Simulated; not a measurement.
# SiC (Moissanite 3C): the effect of functional

The system is SiC (Moissanite 3C).

```
CELL_PARAMETERS angstrom
0.00000 2.17900 2.17900
2.17900 0.00000 2.17900
2.17900 2.17900 0.00000
ATOMIC_POSITIONS crystal
Si 0.00000 0.00000 0.00000
C 0.75000 0.75000 0.75000
```

Alike in all runs:

| Quantity | Value |
| --- | --- |
| Program | unnamed code |
| Task | single point |
| Potentials or basis | all-electron PAW datasets made for the crystal |
| k mesh | 8 × 8 × 8 |
| Occupations | fermi-dirac, width 0.05 eV |
| Spin | no spin polarisation |

**Question.** One run gave: gap on the mesh 1.36 eV. Which functional did it use?
A. PBEsol
B. PBE
C. PBE0
D. HSE06

**Answer.** B.

```tsv
functional	cutoff	gap on the mesh (eV)
PBE	340 eV	1.36
HSE06	430 eV	2.23
PBE0	430 eV	2.95
PBEsol	340 eV	1.24
```

A k mesh can miss the band edges.

Not every run made on this cell is shown here.

Cost: 4 timed runs behind this (inputs of 2 atoms) took 7.7 s to 6.4 min of wall time each, on 1 to 2 threads of AMD EPYC (Zen 3) or Intel Xeon Platinum 8259CL (Skylake/Cascade Lake). The hosts were shared with other jobs. The program was a development build.
